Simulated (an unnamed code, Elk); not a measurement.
**AgCl: eigenvalues along the path**

```yaml
crystal:
  lattice:
    - [0.00000, 2.77315, 2.77315]
    - [2.77315, 0.00000, 2.77315]
    - [2.77315, 2.77315, 0.00000]
  atoms:
    - { symbol: Ag, position: [0.50000, 0.50000, 0.50000] }
    - { symbol: Cl, position: [0.00000, 0.00000, 0.00000] }
```

Atom numbers follow the list: Ag1, Cl2.

The cell is COD entry 9011666, as deposited and not checked against the literature; nothing was relaxed.

All numbers below come from DFT, TB-mBJ exchange potential with LDA correlation, all-electron APW+lo, Dirac cores, scalar-relativistic bands with second-variational spin-orbit coupling in Elk 11.2.3 with local patches.

Settings: a Γ-centred 9×9×9 k mesh, Fermi–Dirac smearing of 0.0136 eV, R·Kmax = 8 on the mean sphere radius, lmax = 10, no spin polarisation; local orbitals for empty d or f shells were added to the species files; the unnamed code's LAPW agrees with Elk's plain run of this crystal within 0.15 eV in the gap (where the two part, Elk's levels and gaps are left out); second-variational spin–orbit splittings of p shells run somewhat low.

Path points, in fractions of the reciprocal vectors: Γ (0.000, 0.000, 0.000), X (0.500, 0.000, 0.500), U (0.625, 0.250, 0.625), K (0.375, 0.375, 0.750), L (0.500, 0.500, 0.500), W (0.500, 0.250, 0.750). Levels in eV from the valence-band top, one of each degenerate spinor pair; bands 9 to 33, counted from the lowest band of the run. The gap is 2.96 eV, indirect from L (0.5, 0.5, 0.5) to Γ.

```
# k(1/Å) point b9 b11 b13 b15 b17 b19 b21 b23 b25 b27 b29 b31 b33
0.000 Γ -15.49 -2.73 -2.60 -2.60 -2.23 -2.23 -1.70 -1.70 -1.67 2.96 11.08 11.08 11.13
0.227 - -15.45 -3.34 -2.84 -2.75 -2.20 -1.91 -1.70 -1.56 -1.29 3.44 10.62 10.96 11.03
0.453 - -15.35 -4.06 -3.07 -2.97 -2.19 -1.71 -1.69 -1.37 -0.90 4.55 9.58 9.85 10.96
0.680 - -15.24 -4.39 -3.21 -3.12 -2.22 -1.71 -1.63 -1.28 -0.87 5.09 8.86 9.24 11.41
0.906 - -15.16 -4.33 -3.26 -3.17 -2.26 -1.72 -1.70 -1.30 -1.10 4.59 8.87 9.78 12.40
1.133 X -15.13 -4.22 -3.27 -3.18 -2.27 -1.83 -1.70 -1.32 -1.25 4.31 8.75 10.35 13.46
1.266 - -15.13 -4.20 -3.39 -3.31 -2.18 -1.81 -1.59 -1.30 -1.23 4.45 8.74 10.22 12.96
1.400 - -15.12 -4.15 -3.70 -3.54 -2.03 -1.78 -1.39 -1.20 -1.18 4.82 8.67 9.90 12.03
1.533 U -15.11 -4.07 -4.03 -3.74 -1.90 -1.74 -1.33 -1.15 -0.84 5.36 8.44 9.53 11.14
1.707 - -15.11 -4.18 -3.99 -3.82 -1.86 -1.73 -1.32 -1.15 -0.71 5.72 8.33 9.32 10.45
1.880 - -15.11 -4.23 -3.92 -3.89 -1.83 -1.72 -1.32 -1.16 -0.67 5.99 8.24 9.17 10.08
2.054 - -15.11 -4.18 -3.99 -3.82 -1.86 -1.73 -1.32 -1.15 -0.71 5.72 8.33 9.32 10.45
2.227 K -15.11 -4.07 -4.03 -3.74 -1.90 -1.74 -1.33 -1.15 -0.84 5.36 8.44 9.53 11.14
2.467 - -15.13 -4.47 -3.98 -3.84 -1.81 -1.69 -1.27 -1.12 -0.25 6.53 7.54 9.03 10.00
2.708 - -15.20 -4.45 -3.96 -3.53 -1.86 -1.69 -1.29 -1.17 -0.10 6.09 8.04 8.97 9.76
2.948 - -15.33 -3.97 -3.67 -3.18 -1.96 -1.79 -1.42 -1.31 -0.52 4.69 9.45 9.61 10.57
3.188 - -15.45 -3.20 -3.15 -2.83 -2.08 -1.95 -1.59 -1.53 -1.26 3.48 10.41 10.83 11.19
3.429 Γ -15.49 -2.73 -2.60 -2.60 -2.23 -2.23 -1.70 -1.70 -1.67 2.96 11.08 11.08 11.13
3.625 - -15.46 -3.00 -2.96 -2.96 -2.07 -2.00 -1.61 -1.50 -1.45 3.31 10.54 11.07 11.08
3.821 - -15.38 -3.63 -3.40 -3.40 -1.93 -1.86 -1.49 -1.02 -0.95 4.17 9.53 10.59 10.68
4.017 - -15.27 -4.26 -3.75 -3.74 -1.82 -1.76 -1.37 -0.53 -0.47 5.12 8.68 9.72 9.86
4.214 - -15.18 -4.70 -3.98 -3.96 -1.73 -1.68 -1.27 -0.19 -0.13 5.75 8.28 9.06 9.21
4.410 L -15.14 -4.86 -4.05 -4.04 -1.70 -1.65 -1.23 -0.06 0.00 5.91 8.25 8.81 8.97
4.610 - -15.14 -4.77 -4.03 -4.02 -1.72 -1.66 -1.25 -0.27 -0.12 6.28 7.49 9.13 9.33
4.810 - -15.12 -4.53 -3.98 -3.96 -1.77 -1.69 -1.28 -0.75 -0.37 6.59 7.18 9.35 9.79
5.011 - -15.11 -4.23 -3.92 -3.89 -1.83 -1.72 -1.32 -1.16 -0.67 5.99 8.24 9.17 10.08
5.211 W -15.10 -4.08 -3.91 -3.87 -1.87 -1.74 -1.36 -1.29 -0.80 5.79 9.06 9.09 9.62
5.400 - -15.11 -4.07 -3.92 -3.64 -1.92 -1.78 -1.39 -1.29 -0.93 5.28 8.81 9.56 10.50
5.588 - -15.12 -4.18 -3.52 -3.37 -2.12 -1.81 -1.52 -1.30 -1.19 4.58 8.74 10.10 12.26
5.777 X -15.13 -4.22 -3.27 -3.18 -2.27 -1.83 -1.70 -1.32 -1.25 4.31 8.75 10.35 13.46
```

Wall times with 2 atoms in the input: unnamed code, 11 s on one thread of Arm Neoverse V2. The times give a sense of scale. The hosts were shared with other jobs. The unnamed code was a development build.
